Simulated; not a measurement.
All numbers below come from an electronic-structure code, DFT PBEsol, scalar-relativistic, plane waves, PAW.

Cutoff 420 eV; k points 8×8×8 on the computed 4-atom cell (Γ-centred); Gaussian smearing, width 0.10 eV; no spin polarisation.

```yaml
crystal:
  lattice:
    - [4.61226, 0.02570, -0.00096]
    - [0.02570, 4.67070, -0.03634]
    - [-0.00096, -0.03634, 4.69769]
  atoms:
    - { symbol: Ca, position: [0.99765, 0.00162, 0.99691] }
    - { symbol: Tl, position: [0.00359, 0.49352, 0.49810] }
    - { symbol: Tl, position: [0.50031, 0.00625, 0.50599] }
    - { symbol: Tl, position: [0.49846, 0.49860, 0.99900] }
```

Q: Is this geometry at equilibrium? Which atom feels the largest force?

A: It isn't. Atom 3 (Tl) feels (0.02, -0.16, -0.12) eV/Å, 0.201 eV/Å in size.

Q: Give all forces and the stress.

A:
```csv
atom,Fx,Fy,Fz
Ca1,0.023,-0.108,0.085
Tl2,-0.065,0.160,-0.024
Tl3,0.016,-0.162,-0.117
Tl4,0.026,0.110,0.056
```
Stress (GPa, compression positive):
```
 3.16 -0.32  0.04
-0.32  3.01  0.46
 0.04  0.46  2.97
```

Spin–orbit coupling is left out, which can shift energies with elements as heavy as these.

The PBEsol single point behind this (4 atoms in its input) took 24 s of wall time on one thread (processor not recorded). The program was a development build.
